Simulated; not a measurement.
# Debugging a calculation of MgPd$_{3}$

The input below was meant for crystalline MgPd$_{3}$, with PBE, plane waves and PAW.

```yaml
crystal:
  lattice:
    - [-1.98811675, 1.98811675, 3.8681356]
    - [1.98811675, -1.98811675, 3.8681356]
    - [1.98811675, 1.98811675, -3.8681356]
  atoms:
    - { symbol: Mg, position: [0.0, 0.0, 0.0] }
    - { symbol: Pd, position: [0.5, 0.5, 0.0] }
    - { symbol: Pd, position: [0.75, 0.25, 0.5] }
    - { symbol: Pd, position: [0.25, 0.75, 0.5] }
basis:
  ecutwfc: 420
kpoints:
  mp_grid: { grid: [14, 14, 14] }
hamiltonian:
  xc: pbe
scf:
  occupations: { method: fixed }
output:
  forces: true
  stress: true
  eigenvalues: true
```

The program printed (HF is the Harris–Foulkes energy, dr2 the density residual in eV):

```text
Pseudopotential: Mg, paw, valence charge 10, recommended cutoff 420 eV (normal)
Pseudopotential: Pd, paw, valence charge 18, recommended cutoff 420 eV (normal)
Crystal: 4 atoms, lattice volume = 61.157 Å³
Basis set: ecut = 420 eV, 1193 PW (Γ), exchange–correlation on 64×64×64 points (8 copies of the dense FFT grid, shifted against one another)
Bands: 39, of which v1, the nominal top of the filled ones, is band 32 counted from 1 (31 counted from 0)
Symmetry: 16 space group operations
Space group: I4/mmm (ITA 139), of the structure as read, at distance tolerance 3.9e-5 Å
k-points: 244 of 2744
Initial density: superposition of atomic densities, corrected by the library's trained network
SCF iter   1: HF=-22844.208082 eV  Δρ=9.10e-3  dr2=3.43e-2
SCF iter   2: HF=-22844.223853 eV  Δρ=1.28e-2  dr2=1.50e-1
SCF iter   3: HF=-22844.203969 eV  Δρ=3.67e-3  dr2=7.13e-3
SCF iter   4: HF=-22844.203287 eV  Δρ=1.67e-3  dr2=1.30e-3
SCF iter   5: HF=-22844.203020 eV  Δρ=2.76e-4  dr2=1.66e-5
SCF iter   6: HF=-22844.203020 eV  Δρ=4.51e-5  dr2=1.25e-6
SCF iter   7: F=-22844.203019 eV  HF=-22844.203020 eV  Δρ=1.12e-5  dr2=5.42e-8
SCF 1 converged in 7 iterations: F = -22844.203019 eV  dr2 = 5.42e-8
SCF converged after 7 iterations
Free energy (F): -22844.203019 eV
E sigma→0 (E₀):  -22844.203019 eV
Fermi energy:    16.660507 eV
--- Forces (eV/Å), atoms counted from 1 ---
  atom   1  Mg     0.00000000     0.00000000     0.00000000
  atom   2  Pd     0.00000000    -0.00000000    -0.00000000
  atom   3  Pd    -0.00000000     0.00000000     0.00000000
  atom   4  Pd     0.00000000     0.00000000    -0.00000000
--- Stress (GPa, compression-positive) ---
        3.958536       0.000000      -0.000000
        0.000000       3.958536       0.000000
       -0.000000       0.000000       3.087766
  P = ⅓ Tr σ = 3.6683 GPa (36.683 kbar)
```

**Question.** What is the cause?
A. A relaxation cut at too few steps
B. Lattice vectors converted from bohr twice
C. A functional's name that the program doesn't know
D. No empty bands beside a smearing
E. Fixed occupations on a metal

**Answer.** E. Bands cross the Fermi level, so no fixed count of filled bands holds at every k-point. The cure is a smearing.

The change to the input:

```diff
 scf:
-  occupations: { method: fixed }
+  occupations: { method: gaussian, width: 0.1 }
```

The mended run converges, with a pressure of 3.56 GPa, no gap. The faulty run's energy lay 5.31 meV per atom higher. The faulty run also carried warnings: band overlap at count; metallic iterate.

Of two timed runs behind this (PBE single point; inputs of 4 atoms), the shorter took 17 s of wall time and the longer 18 s, on 2 threads (processor not recorded). The program was a development build.
